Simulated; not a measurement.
## Compressing Mg: a fit and a missing row

Mg, P6_3/mmc, a = 3.208 Å, c = 5.144 Å. The program: PBE, PAW, 420 eV, Γ-centred 18×18×8 mesh on 2 atoms, Gaussian smearing 0.10 eV; no spin polarisation. Shape and atoms are relaxed at each volume; pressure is positive in compression.

```tsv
V (Å³/atom)	P (GPa)
21.555	?
22.243	1.18
22.931	0.01
23.619	-1.00
24.306	-1.86
```

Problem. Take V0 = 22.931 Å³/atom, count pressures from its P0 = 0.01 GPa, fit the third-order Birch–Murnaghan form to the other rows, and predict the missing pressure.

Solution. With the Eulerian strain f = ½[(V0/V)^(2/3) − 1] and y = (P − P0)/[3f(1 + 2f)^(5/2)], the form is the line y = B0 + 1.5 B0 (B0′ − 4) f. Rows (f, y): 0.01026, 36.1; -0.00976, 36.2; -0.01904, 36.1. Means f = -0.006180, y = 36.133; Σ(Δf)² = 0.0004485, ΣΔfΔy = -0.0003580; the slope is their ratio. y = 36.13 − 0.7983 f GPa, so B0 = 36.1 GPa and B0′ = 4 + 2 × (-0.7983)/(3 × 36.13) = 3.99. At V = 21.555, f = 0.02106, y = 36.11 and P = 2.54 GPa. The run gave 2.53 GPa, so the fit is 0.01 GPa too high, a small miss on the scale of the series. The form still works here, 33 % of the fitted range beyond its end.

Wall times with 2 atoms in the input, where recorded: PBE fixed-volume relaxation (4 runs), 8 to 8.3 s each; PBE cell relaxation, 15 s. They ran on one thread of Arm Neoverse V1. This isn't a like-for-like benchmark. The hosts were shared, so the times are rough. The program was a development build.
